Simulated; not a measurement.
The system is LaP2Ru2.

```xyz
5
Lattice="-2.0127 2.0127 5.4756 2.0127 -2.0127 5.4756 2.0127 2.0127 -5.4756" Properties=species:S:1:pos:R:3 pbc="T T T"
La    0.0000    0.0000    0.0000
Ru    2.0127    0.0000    2.7378
Ru    0.0000    2.0127    2.7378
P     0.0000    0.0000    3.8867
P     0.0000    0.0000    7.0645
```

The cell is a database's computed one.

| Item | Value |
| --- | --- |
| Program | unnamed code |
| Task | relaxation of cell and atoms |
| Functional | r2SCAN |
| Potentials or basis | built-in PAW |
| Cutoff | 500 eV (not typed: the program's choice for these potentials) |
| k mesh | 9 × 9 × 9 |
| Occupations | fermi-dirac, width 0.05 eV |
| Spin | no spin polarisation |
| Hubbard terms | La f U = 8 eV, Ru d U = 8 eV |

At the start: volume 17.75 Å³/atom.

Problem. Where does the relaxation end?

Solution. It ends after 5 steps and the volume is 17.92 Å³/atom (+1.0 %); space group I4/mmm (No. 139, to 0.05 Å).

The path:
| step | energy change (eV) | largest force (eV/Å) | volume (Å³) |
| --- | --- | --- | --- |
| 1 | 0.0000 | 0.6769 | 88.73 |
| 2 | -0.0211 | 0.3754 | 91.35 |
| 3 | -0.0481 | 0.0304 | 89.55 |
| 4 | -0.0482 | 0.0024 | 89.60 |
| 5 | -0.0487 | 0.0024 | 89.60 |

Final structure:
```xyz
5
Lattice="-2.0366 2.0366 5.4006 2.0366 -2.0366 5.4006 2.0366 2.0366 -5.4006" Properties=species:S:1:pos:R:3 pbc="T T T"
La    0.0000    0.0000    0.0000
Ru    2.0366    0.0000    2.7003
Ru    0.0000    2.0366    2.7003
P     0.0000    0.0000    3.7953
P     0.0000    0.0000    7.0059
```

Caveat: the magnetic or orbital state may not be the lowest; the plane-wave basis is chosen anew once the cell has moved, so the energies of steps on either side of that aren't comparable; U without spin polarisation on a metal has little footing; the PAW data sets come from PBE, with cores solved anew for the run's functional, which leaves a small shift of forces and pressure; the U is typed as a test and isn't derived for this compound.

Time and hardware: the r2SCAN+U cell relaxation behind this (5 atoms in its input) took 98 s on 2 threads of Arm Neoverse V1, with a peak memory of 0.99 GiB. Command: `dft run input.yaml --threads 2 --pin off --max-ram 5632MiB --backend cpu --events-out ev --progress --plain --runs-dir out`. The host was shared, and the program was a development build.
